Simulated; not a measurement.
SrCo2As2:

```
Sr As Co
1.0
    -1.99076    1.99076    5.72436
     1.99076   -1.99076    5.72436
     1.99076    1.99076   -5.72436
Sr As Co
1 2 2
Direct
  0.00000 0.00000 0.00000
  0.64865 0.64865 0.00000
  0.35135 0.35135 0.00000
  0.25000 0.75000 0.50000
  0.75000 0.25000 0.50000
```

The cell is a database's computed one.

| Quantity | Value |
| --- | --- |
| Program | unnamed code |
| Task | relaxation of cell and atoms |
| Functional | RPBE |
| Dispersion | D4 |
| Potentials or basis | built-in PAW |
| Cutoff | 420 eV (not typed: the program's choice for these potentials) |
| k mesh | 9 × 9 × 9 |
| Occupations | fermi-dirac, width 0.05 eV |
| Spin | collinear spin, ferromagnetic start |
| Starting moments | [0.0, 0.0, 0.0, 2.0, 2.0] μB |

At the start: volume 18.15 Å³/atom.

How do energy, volume and symmetry change on relaxing?

It ends after 8 steps and the volume is 17.64 Å³/atom (-2.8 %); space group I4/mmm (No. 139, to 0.05 Å); moment 0.90 μB per cell.

Step by step:
| step | energy change (eV) | largest force (eV/Å) | volume (Å³) |
| --- | --- | --- | --- |
| 1 | 0.0000 | 0.5979 | 90.75 |
| 2 | -0.0440 | 0.0412 | 86.66 |
| 3 | -0.0492 | 0.0494 | 87.87 |
| 4 | -0.0503 | 0.0213 | 88.12 |
| 5 | -0.0514 | 0.0168 | 88.29 |
| 6 | -0.0515 | 0.0358 | 88.13 |
| 7 | -0.0516 | 0.0004 | 88.19 |
| 8 | -0.0509 | 0.0004 | 88.19 |

Final structure:
```yaml
crystal:
  lattice:
    - [-1.95740, 1.95740, 5.75412]
    - [1.95740, -1.95740, 5.75412]
    - [1.95740, 1.95740, -5.75412]
  atoms:
    - { symbol: Sr, position: [0.00000, 0.00000, 0.00000] }
    - { symbol: As, position: [0.64277, 0.64277, 0.00000] }
    - { symbol: As, position: [0.35723, 0.35723, 0.00000] }
    - { symbol: Co, position: [0.25000, 0.75000, 0.50000] }
    - { symbol: Co, position: [0.75000, 0.25000, 0.50000] }
```

Caveat: the plane-wave basis is chosen anew once the cell has moved, so the energies of steps on either side of that aren't comparable; pairwise dispersion overbinds metals, which lowers pressure and volume; the PAW data sets come from PBE, with cores solved anew for the run's functional, which leaves a small shift of forces and pressure.

Cost: the RPBE+D4 cell relaxation behind this (5 atoms in its input) took 2.7 min of wall time on 2 threads of Intel Xeon Platinum 8175M (Skylake/Cascade Lake), with a peak memory of 0.83 GiB. Launch command: `dft run input.yaml --threads 2 --pin off --max-ram 5632MiB --backend cpu --events-out ev --progress --plain --runs-dir out`. The host was shared with other jobs. The program was a development build.
